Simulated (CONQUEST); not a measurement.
**TaSe2 under changes of volume**

One of the cells (23.469 Å³/atom); the others are scaled copies at fixed shape and fractional positions:

```
Ta Se
1.0
     3.50985    0.00000    0.00000
     0.00000    6.07923    0.00000
     0.00000    0.00000    6.59960
Ta Se
2 4
Cartesian
  0.0000 0.0000 0.0000
  1.7549 3.0396 0.0000
  0.0000 4.0528 4.9721
  1.7549 1.0132 4.9721
  0.0000 2.0264 1.6275
  1.7549 5.0660 1.6275
```

The cell is a database's computed one.

```yaml
Program: CONQUEST 1.3
Functional: PBEsol
Potentials_or_basis: PseudoDojo NC PBEsol, DZP, grid of 36 × 60 × 64 points
k_mesh: 8 × 5 × 4
Occupations: fermi-dirac, width 0.05 eV
Spin: no spin polarisation
```

```tsv
volume (Å³/atom)	energy over the lowest point (meV/atom)	pressure (GPa)	largest force (eV/Å)
22.061	19.38	5.9	1.294
22.531	5.93	3.3	0.910
23.000	0.00	0.9	0.566
23.469	0.47	-1.2	0.256
23.939	?	?	?
24.408	19.44	-5.0	0.322
24.878	36.66	-6.5	0.566
```

What does the run at 23.939 Å³/atom give?

Energy over the lowest point 7.16 meV/atom; pressure -3.3 GPa; largest force 0.056 eV/Å.

Worked out: A Birch-Murnaghan fit of order 3 (a polynomial in V^(-2/3)) to the other rows has its minimum at 23.19 Å³/atom with B0 = V·E''(V) = 108 GPa and B' = 3.7 at fixed shape and positions, which overstates the stiffness. It gives 7.22 meV/atom at 23.939 Å³/atom, against the run's 7.16, and -dE/dV = -3.3 GPa, against -3.3.

Energies are extrapolated to zero smearing.

Caveats: this functional lacks dispersion, which binds the layers, so the pressure and a relaxed spacing across them are unreliable; the basis of atomic orbitals isn't converged, which shifts pressures, moduli and gaps; forces of over 1 eV/Å show positions far from the minimum, so gaps and moduli don't describe the material at rest (some runs).

Cost: 7 timed runs behind this (PBEsol equation of state) took 96 s to 1.9 min of wall time each (median 1.7 min), on one thread of Intel Xeon Platinum 8488C (Sapphire Rapids). Launch command: `OMP_NUM_THREADS=1 Conquest`. The hosts were shared, so the times are rough.
